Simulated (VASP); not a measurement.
A run of VASP 6.6.1:

INCAR

```
  PREC = Accurate
  ENCUT = 520
  EDIFF = 1E-7
  ISMEAR = -1
  SIGMA = 0.02
  LREAL = Auto
  LASPH = True
  NELM = 100
  ALGO = Normal
  ISIF = 2
  LWAVE = False
  LCHARG = True
  GGA = PE
  LELF = True
  LVHAR = True
  NBANDS = 46
```

Contents of KPOINTS:

```
Automatic mesh
0
Gamma
  2 2 2
  0.5 0.5 0.5
```

POSCAR

```
AlHO2
1.0
    2.8315000000     -4.2221000000      0.0000000000
    2.8315000000      4.2221000000      0.0000000000
   -2.8315000000      0.0000000000      4.7128000000
Al H O
4 4 8
Direct
    0.6394892813      0.3837966165      0.0124658377
    0.1235359881      0.8841292948      0.0140965031
    0.3772956306      0.5987155401      0.4975471058
    0.9045080845      0.1276517808      0.4921619844
    0.9137819270      0.6072240529      0.4950345867
    0.4415396818      0.1012602001      0.5138915295
    0.5909566121      0.8526491348      0.9470346715
    0.1165525130      0.3830038050      0.9833807927
    0.0764515908      0.5705069187      0.6537224155
    0.5876754784      0.0765037866      0.6635573332
    0.0698470494      0.5755930052      0.1511818876
    0.5713441386      0.0691075739      0.1564460618
    0.1700982809      0.1605871372      0.3337071380
    0.6972712885      0.6747580842      0.3678976405
    0.1942079691      0.1792933531      0.8584276863
    0.6560008276      0.6768158249      0.8510868274
```

Potentials or basis: VASP PAW PBE potentials, release 64 (Al, H, O).

Run with:

```console
$ cat potpaw_PBE.64/Al/POTCAR potpaw_PBE.64/H/POTCAR potpaw_PBE.64/O/POTCAR > POTCAR
$ mpirun -np 1 vasp_std > vasp.out
```

Hardware: 1 thread of Intel(R) Xeon(R) 6975P-C (Granite Rapids), with other jobs on the host.

Question: Estimate the wall time of this run.

Answer: It took 22 s on 1 thread of Intel(R) Xeon(R) 6975P-C (Granite Rapids) (shared host), peak memory 0.23 GiB. Counts: scf iterations 16, k points 4.
